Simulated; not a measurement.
Computed with DFT PBE, scalar-relativistic, plane waves, PAW. All cells share a 420 eV cutoff and Γ-centred k meshes spaced at most about 0.3 Å⁻¹ (about 0.25 or finer for metals, 2π included). Spin is collinear.

All energies are static (0 K, no zero-point motion).

Problem. Order these relaxed structures of MnPt by energy, lowest first, with the energy over the lowest of them.
A. (parallel moments up to 3.7 μB) Space group R-3m (No. 166), trigonal, a = 2.860 Å, c = 12.845 Å. Mn is surrounded by 6 Pt at 2.70 Å and 6 Mn at 2.86 Å; around Pt lie 6 Mn at 2.70 Å and 6 Pt at 2.86 Å.
B. (parallel moments up to 3.7 μB) Space group Fm-3m (No. 225), cubic, a = 5.155 Å. Mn has 6 Pt at 2.58 Å; Pt has 6 Mn at 2.58 Å.

Solution. A (0 meV/atom), B (306 meV/atom). Forms: A CuPt (L1_1) type, R-3m; B rock salt type, Fm-3m. Counting all near atoms (those within 1.25 times the shortest distance at each site): A has Mn 12, Pt 12; B has Mn 6, Pt 6. Both come from invented guesses. The lowest form computed isn't among them: it has the tetragonally distorted caesium chloride type, space group P4/mmm (No. 123), 15.1 Å³/atom, is reached from a cell as deposited in COD and lies 197 meV/atom below the best shown.

These runs have no spin–orbit coupling, which can matter for Pt. The magnetic state reached may not be the lowest. Cells relaxed within their symmetry can be saddle points. Some candidate types were left out of the draw beforehand, so a known form may be missing.
